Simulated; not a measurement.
BaIF: what symmetry allows forces and stress to be

```
Ba I F
1.0
     4.65400    0.00000    0.00000
     0.00000    4.65400    0.00000
     0.00000    0.00000    7.96200
Ba I F
2 2 2
Direct
  0.54835 0.00000 0.17040
  0.00000 0.50000 0.82960
  0.50000 0.00000 0.65220
  0.00000 0.50000 0.34780
  0.00000 0.00000 0.00000
  0.50000 0.50000 0.00000
```

Level of theory: DFT PBE, scalar-relativistic, plane waves, PAW.

Plane waves to 420 eV, a k mesh through Γ of 6×6×4 on the computed 6-atom cell and Gaussian smearing (0.02 eV); no spin polarisation.

This distorted cell has space group Pm, with 2 operations.

Task: Without a calculation: in which directions can each atom feel a force?

Result: A force must be left unchanged by every operation that keeps its atom in place, so it lies in the space that those operations leave fixed. Atoms that the group maps onto each other feel forces of one size.
```json
{"atom": "Ba1", "site symmetry": "m", "operations at the site": "2", "equivalent to atom": "1", "allowed force (Cartesian)": "in the plane normal to (0.00, 1.00, 0.00)"}
{"atom": "Ba2", "site symmetry": "m", "operations at the site": "2", "equivalent to atom": "2", "allowed force (Cartesian)": "in the plane normal to (0.00, 1.00, 0.00)"}
{"atom": "I3", "site symmetry": "m", "operations at the site": "2", "equivalent to atom": "3", "allowed force (Cartesian)": "in the plane normal to (0.00, 1.00, 0.00)"}
{"atom": "I4", "site symmetry": "m", "operations at the site": "2", "equivalent to atom": "4", "allowed force (Cartesian)": "in the plane normal to (0.00, 1.00, 0.00)"}
{"atom": "F5", "site symmetry": "m", "operations at the site": "2", "equivalent to atom": "5", "allowed force (Cartesian)": "in the plane normal to (0.00, 1.00, 0.00)"}
{"atom": "F6", "site symmetry": "m", "operations at the site": "2", "equivalent to atom": "6", "allowed force (Cartesian)": "in the plane normal to (0.00, 1.00, 0.00)"}
```

That leaves 12 independent force components of 18, tied by 2 conditions that the forces sum to zero, so 10 remain. A relaxation in this cell that keeps the symmetry moves the atoms in these directions alone.

Task: And the stress tensor?

Result: It must be invariant under the point group, which leaves 4 independent components: yz, xy vanish.

Task: Do the computed values obey this?

Result: Yes. Forces (eV/Å):
```
Ba1 -0.845  0.000  0.126
Ba2  0.117  0.000 -0.049
I3   0.003  0.000 -0.062
I4   0.305  0.000  0.126
F5   0.303  0.000 -0.135
F6   0.117  0.000 -0.006
```

Stress (GPa, compression positive, xx yy zz yz xz xy): 1.72 1.54 1.68 0.00 -0.43 0.00. The program imposes the same operations on density, forces and stress, so this confirms the analysis and is no independent test of the calculation.

The PBE single point behind this (6 atoms in its input) took 35 s on one thread (processor not recorded). The program was a development build.
